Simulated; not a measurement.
**Field gradients of KHO from run to run**

Cell of run 1: a computed structure from the Materials Project (it need not be an observed phase), taken as it stands.

Space group P2_1/c (No. 14); a = 5.6468, b = 3.9683, c = 7.8519 Å, β = 112.62°.

| site | Wyckoff | site symmetry | x | y | z |
| --- | --- | --- | --- | --- | --- |
| K | 4e | 1 | 0.7203 | 0.2464 | 0.4348 |
| H | 4e | 1 | 0.0664 | 0.3875 | 0.2656 |
| O | 4e | 1 | 0.2074 | 0.2289 | 0.2874 |

One atom of each set is listed.

All runs are DFT with the program (plane waves and PAW, scalar-relativistic unless spin–orbit coupling is named, Γ-centred meshes, Fermi–Dirac smearing where given) in this cell.

Run 1: PBE, atoms as given; 420 eV, 5×6×3 k-points, smearing 0.02 eV.
Run 2: r2SCAN, atoms as given; 500 eV, 5×6×3 k-points, smearing 0.02 eV.
Run 3: PBE, atoms as given; 550 eV, 5×6×3 k-points, smearing 0.02 eV.

| run | K V_zz (η) | H V_zz (η) | O V_zz (η) |
| --- | --- | --- | --- |
| 1 | -1.34 (0.44) | 3.83 (0.01) | 11.42 (0.08) |
| 2 | ? | ? | ? |
| 3 | -1.34 (0.44) | 3.79 (0.01) | 11.43 (0.08) |

V_zz in 10²¹ V/m².

**Question.** Estimate the row of run 2.

**Answer.** K: -1.41 (0.48); H: 3.76 (0.01); O: 12.01 (0.06). It lies nearest to run 3, from whose tensors on these sites it differs by 0.58 at most (largest principal value of the difference, on O). Taken one at a time, the functional (r2SCAN with its higher cutoff) moves the tensors on these sites by up to 0.59 (largest principal value of the change, on O), the cutoff by 0.04 (H).

In runs 1, 3 the atoms aren't at the calculated equilibrium (largest force 0.32, 0.31 eV/Å).

Timing: 3 timed runs behind this (inputs of 12 atoms) took 24 to 34 s of wall time each, on one thread of Intel Xeon Platinum 8375C (Ice Lake). Launch command: `dft run input.yaml --threads 1 --pin off --max-ram 2560MiB --backend cpu --events-out ev --progress --plain --runs-dir out`. The hosts were shared, and the program was a development build.
